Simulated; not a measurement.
**NaH2N: a run for the field gradients**

```yaml
crystal:
  lattice:
    - [0.0, 4.50023721, 5.07152434]
    - [3.90549084, 0.0, 5.07152434]
    - [3.90549084, 4.50023721, 0.0]
  atoms:
    - { symbol: Na, position: [0.39678402, 0.39678402, 0.10321598] }
    - { symbol: Na, position: [0.85321598, 0.85321598, 0.14678402] }
    - { symbol: Na, position: [0.10321598, 0.10321598, 0.39678402] }
    - { symbol: Na, position: [0.14678402, 0.14678402, 0.85321598] }
    - { symbol: H, position: [0.81914971, 0.53723613, 0.61219386] }
    - { symbol: H, position: [0.53723613, 0.81914971, 0.0314203] }
    - { symbol: H, position: [0.43085029, 0.71276387, 0.63780614] }
    - { symbol: H, position: [0.71276387, 0.43085029, 0.2185797] }
    - { symbol: H, position: [0.61219386, 0.0314203, 0.81914971] }
    - { symbol: H, position: [0.0314203, 0.61219386, 0.53723613] }
    - { symbol: H, position: [0.63780614, 0.2185797, 0.43085029] }
    - { symbol: H, position: [0.2185797, 0.63780614, 0.71276387] }
    - { symbol: "N", position: [0.00874735, 0.49125265, 0.49125265] }
    - { symbol: "N", position: [0.49125265, 0.00874735, 0.00874735] }
    - { symbol: "N", position: [0.24125265, 0.75874735, 0.75874735] }
    - { symbol: "N", position: [0.75874735, 0.24125265, 0.24125265] }
kpoints:
  mp_grid: { grid: [6, 6, 6] }
scf:
  occupations: { method: fermi_dirac, width: 0.02 }
  max_iter: 50
hamiltonian:
  xc: scan0x
  pseudopotentials: { kind: paw }
output:
  forces: true
  stress: true
  populations: true
  efg:
    quadrupole_moments_barn: { Na: 0.104, H: 0.00285783, "N": 0.02044 }
    contact_densities: true
```

```sh
dft run input.yaml --threads 1 --pin off --max-ram 2560MiB --backend cpu --events-out ev --progress --plain --runs-dir out
```

**Question.** What happens when this input is run?

**Answer.** The input was rejected before any iteration. The input holds an unknown functional. The program says:

```
Error: YAML parse error: error: line 29 column 7: hamiltonian.xc: unknown variant `scan0x`, expected one of `lda`, `lda-pw`, `pw92`, `pbe`, `pbesol`, `rpbe`, `revpbe`, `blyp`, `pbe0`, `revpbe0`, `b3lyp`, `b3lyp5`, `hse06`, `wpbeh`, `hiss`, `lc_wpbe`, `cam_b3lyp`, `hf`, `r2scan`, `r2scanh`, `r2scan0`, `r2scan50`
  --> <input>:29:7
   |
27 |   max_iter: 50
28 | hamiltonian:
29 |   xc: scan0x
   |       ^ hamiltonian.xc: unknown variant `scan0x`, expected one of `lda`, `lda-pw`, `pw92`, `pbe`, `pbesol`, `rpbe`, `revpbe`, `blyp`, `pbe0`, `revpbe0`, `b3lyp`, `b3lyp5`, `hse06`, `wpbeh`, `hiss`, `lc_wpbe`, `cam_b3lyp`, `hf`, `r2scan`, `r2scanh`, `r2scan0`, `r2scan50`
30 |   pseudopotentials: { kind: paw }
31 | output:
   |
```

Against a sound input the change was `hamiltonian.xc`: pbe → scan0x; `scf.max_iter`: not typed → 50.

With the sound settings the run converges and gives V_zz (10²¹ V/m²) Na -1.02 (η 0.49), H 3.78 (η 0.10), N -7.02 (η 0.85).
